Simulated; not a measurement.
Set up this calculation, as the native input.

```
Task                  : relaxation of cell and atoms
Functional            : PBEsol
Potentials or basis   : built-in PAW
Cutoff                : 420 eV (not typed: the program's choice for these potentials)
k mesh                : 10 × 10 × 10
Occupations           : fermi-dirac, width 0.05 eV
Spin                  : no spin polarisation
Target pressure       : 30 GPa
Target pressure (GPa) : 30
```

In:

```
In
1.0
    -1.88253    1.88253    1.88253
     1.88253   -1.88253    1.88253
     1.88253    1.88253   -1.88253
In
1
Direct
  0.00000 0.00000 0.00000
```

This isn't the form of In at room conditions, which is tetragonal.

The input as run:

input.yaml

```yaml
crystal:
  lattice:
    - [-1.88252524, 1.88252524, 1.88252524]
    - [1.88252524, -1.88252524, 1.88252524]
    - [1.88252524, 1.88252524, -1.88252524]
  atoms:
    - { symbol: In, position: [0.0, 0.0, 0.0] }
hamiltonian:
  xc: pbesol
  pseudopotentials: { kind: paw }
kpoints:
  mp_grid: { grid: [10, 10, 10] }
scf:
  occupations: { method: fermi_dirac, width: 0.05 }
output:
  forces: true
  stress: true
  eigenvalues: true
  write_density: true
  write_potential: true
  elf: true
  volumetric_format: npy
relax:
  f_tol: 0.01
  max_steps: 40
  cell: { stress_tol: 0.05, p_target: 30.0 }
```

Potentials or basis: built-in PAW.

Command:

```bash
$ dft run input.yaml --threads 2 --pin off --max-ram 5632MiB --backend cpu --events-out ev --progress --plain --runs-dir out
```

It gave:

```yaml
Relaxed_volume: 18.95 Å³/atom
Relaxed_cell: a = 2.909 Å, b = 2.909 Å, c = 2.909 Å, α = 109.47°, β = 109.47°, γ = 109.47°
Space_group_after_relaxing_to_0.05_Å: Im-3m (No. 229)
Energy_change_on_relaxing_the_enthalpy_is_what_falls: +459.4 meV/atom
Ionic_steps: 6
Pressure_after_relaxing: 30.0 GPa
Band_gap_on_the_k_mesh: none (metal or under the smearing width)
```

Caveat: the volume moved by over 15 %; the plane-wave basis is chosen anew once the cell has moved, so the energies of steps on either side of that aren't comparable; the PAW data sets come from PBE, with cores solved anew for the run's functional, which leaves a small shift of forces and pressure.

Wall time 2.3 s on 2 threads of AMD EPYC 9R14 (Zen 4), with other jobs on the host, peak memory 0.37 GiB.
